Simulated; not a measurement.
# Si2N2O: the cost of one run

Computed with an electronic-structure code (DFT, PBE, plane-wave PAW, default files, scalar-relativistic, frozen cores, as far as a step names no other, unless a step's input says otherwise).

**1. Starting point**

It takes space group Cmc2_1 (No. 36, orthorhombic). Conventional cell: a = 8.869 Å, b = 5.493 Å, c = 4.849 Å, α = 90.00°, β = 90.00°, γ = 90.00°. Si (site symmetry 1) has 1 O at 1.65 Å and 3 N at 1.67 to 1.76 Å as nearest neighbours. Around N (site symmetry 1) lie 3 Si at 1.67 to 1.76 Å. O (site symmetry m) is surrounded by 2 Si at 1.65 Å.

Structure file:

```cif
data_structure
_symmetry_space_group_name_H-M 'P 1'
_symmetry_Int_Tables_number 1
_cell_length_a 5.2161
_cell_length_b 5.2161
_cell_length_c 4.8490
_cell_angle_alpha 90.000
_cell_angle_beta 90.000
_cell_angle_gamma 63.544
_cell_volume 118.12
loop_
_atom_site_label
_atom_site_type_symbol
_atom_site_fract_x
_atom_site_fract_y
_atom_site_fract_z
_atom_site_occupancy
Si1 Si 0.02780 0.33380 0.26900 1
Si2 Si 0.97220 0.66620 0.76900 1
Si3 Si 0.66620 0.97220 0.26900 1
Si4 Si 0.33380 0.02780 0.76900 1
N1 N 0.09130 0.34410 0.62400 1
N2 N 0.90870 0.65590 0.12400 1
N3 N 0.65590 0.90870 0.62400 1
N4 N 0.34410 0.09130 0.12400 1
O1 O 0.78750 0.21250 0.23000 1
O2 O 0.21250 0.78750 0.73000 1
```

The earlier run gave: gap on the mesh 5.19 eV, largest force 2.231 eV/Å, pressure 6.3 GPa.

Site by site (atoms counted from 1):

| site | atoms | first shell | V_zz (10²¹ V/m²) | η | C_Q (MHz) |
| --- | --- | --- | --- | --- | --- |
| Si | 1, 2, 3, 4 | 1 O at 1.65 Å, 3 N at 1.67–1.76 Å | -2.48 | 0.47 | – |
| N | 5, 6, 7, 8 | 3 Si at 1.67–1.76 Å | -4.88 | 0.06 | -2.41 (¹⁴N) |
| O | 9, 10 | 2 Si at 1.65 Å, angle 153° | 10.02 | 0.04 | -6.20 (¹⁷O) |

C_Q = eQV_zz/h, which is 24.18 MHz for Q = 1 b and V_zz = 10²¹ V/m²; η = (V_xx − V_yy)/V_zz. Q values from Pyykkö, Mol. Phys. 116, 1328 (2018). A dash under C_Q marks elements without a common quadrupolar isotope.

**2. Z stretched by +2 %, ions relaxed**

input.yaml

```yaml
crystal:
  lattice:
    - [4.4345, -2.7465, 0.0]
    - [4.4345, 2.7465, 0.0]
    - [0.0, 0.0, 4.94598]
  atoms:
    - { symbol: Si, position: [0.0228910308, 0.3285840189, 0.2762139106] }
    - { symbol: Si, position: [0.9771089692, 0.6714159811, 0.7762139106] }
    - { symbol: Si, position: [0.6714159811, 0.9771089692, 0.2762139106] }
    - { symbol: Si, position: [0.3285840189, 0.0228910308, 0.7762139106] }
    - { symbol: "N", position: [0.0887238326, 0.3394986373, 0.6234382977] }
    - { symbol: "N", position: [0.9112761674, 0.6605013627, 0.1234382977] }
    - { symbol: "N", position: [0.6605013627, 0.9112761674, 0.6234382977] }
    - { symbol: "N", position: [0.3394986373, 0.0887238326, 0.1234382977] }
    - { symbol: O, position: [0.7755287608, 0.2244712392, 0.2166955834] }
    - { symbol: O, position: [0.2244712392, 0.7755287608, 0.7166955834] }
kpoints:
  mp_grid: { grid: [7, 7, 6] }
scf:
  occupations: { method: fermi_dirac, width: 0.02 }
hamiltonian:
  xc: pbe
  pseudopotentials: { kind: paw, frozen_core: stored }
output:
  forces: true
  stress: true
  populations: true
  efg: { quadrupole_moments_barn: { "N": 0.02044, O: -0.02558 } }
relax:
  f_tol: 0.02
  max_steps: 60
```

Started as:

```sh
$ dft run input.yaml --threads 4 --pin off --max-ram 8192MiB --backend cpu --events-out ev --progress --plain --runs-dir out
```

Q: Estimate wall time and peak memory on 4 threads of Intel Xeon 6975P-C (Granite Rapids), shared host.

About 14 s, with a peak of 0.58 GiB.
